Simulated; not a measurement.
The system is WO3.

```
W O
1.0
     5.30310    0.00000    0.00000
     0.00000    5.30310    0.00000
     0.00000    0.00000    3.93480
W O
2 6
Direct
  0.00000 0.50000 0.06640
  0.50000 0.00000 0.93360
  0.00000 0.50000 0.50600
  0.50000 0.00000 0.49400
  0.25000 0.25000 0.00000
  0.75000 0.25000 0.00000
  0.75000 0.75000 0.00000
  0.25000 0.75000 0.00000
```

```yaml
Program: an electronic-structure code
Task: relaxation of cell and atoms
Functional: BLYP
Dispersion: D3(BJ)
Potentials_or_basis: built-in PAW
Cutoff: "420 eV (not typed: the program's choice for these potentials)"
k_mesh: 5 × 5 × 7
Occupations: fermi-dirac, width 0.05 eV
Spin: no spin polarisation
```

At the start: volume 13.83 Å³/atom.

Q: How do energy, volume and symmetry change on relaxing?

A: It ends after 11 steps and the volume is 14.31 Å³/atom (+3.4 %); space group P4/nmm (No. 129, to 0.05 Å).

The path:
| step | energy change (eV) | largest force (eV/Å) | volume (Å³) |
| --- | --- | --- | --- |
| 1 | 0.0000 | 1.1294 | 110.66 |
| 2 | -0.5143 | 0.0375 | 116.28 |
| 3 | -0.5466 | 0.0682 | 114.56 |
| 4 | -0.5482 | 0.0317 | 114.30 |
| 5 | -0.5480 | 0.0108 | 114.39 |
| 6 | -0.5481 | 0.0109 | 114.37 |
| 7 | -0.5481 | 0.0008 | 114.37 |
| 8 | -0.5696 | 0.0011 | 114.37 |
| 9 | -0.5693 | 0.0027 | 114.44 |
| 10 | -0.5692 | 0.0007 | 114.46 |
| 11 | -0.5696 | 0.0007 | 114.46 |

Final structure:
```yaml
crystal:
  lattice:
    - [5.34215, 0.00000, 0.00000]
    - [0.00000, 5.34215, 0.00000]
    - [0.00000, 0.00000, 4.01077]
  atoms:
    - { symbol: W, position: [0.00000, 0.50000, 0.07140] }
    - { symbol: W, position: [0.50000, 0.00000, 0.92860] }
    - { symbol: O, position: [0.00000, 0.50000, 0.50919] }
    - { symbol: O, position: [0.50000, 0.00000, 0.49081] }
    - { symbol: O, position: [0.25000, 0.25000, 0.00000] }
    - { symbol: O, position: [0.75000, 0.25000, 0.00000] }
    - { symbol: O, position: [0.75000, 0.75000, 0.00000] }
    - { symbol: O, position: [0.25000, 0.75000, 0.00000] }
```

Caveat: the plane-wave basis is chosen anew once the cell has moved, so the energies of steps on either side of that aren't comparable; the pressure holds a Pulay correction of +0.8 GPa for the finite cutoff; the PAW data sets come from PBE, with cores solved anew for the run's functional, which leaves a small shift of forces and pressure.

A run of the BLYP+D3(BJ) cell relaxation behind this (8 atoms in its input) took 22 s (wall time) on 4 threads of Arm Neoverse V1, with a peak memory of 0.47 GiB. Launch command: `dft run input.yaml --threads 4 --pin off --max-ram 11264MiB --backend cpu --events-out ev --progress --plain --runs-dir out`. The host was shared, so the time is rough. The program was a development build.
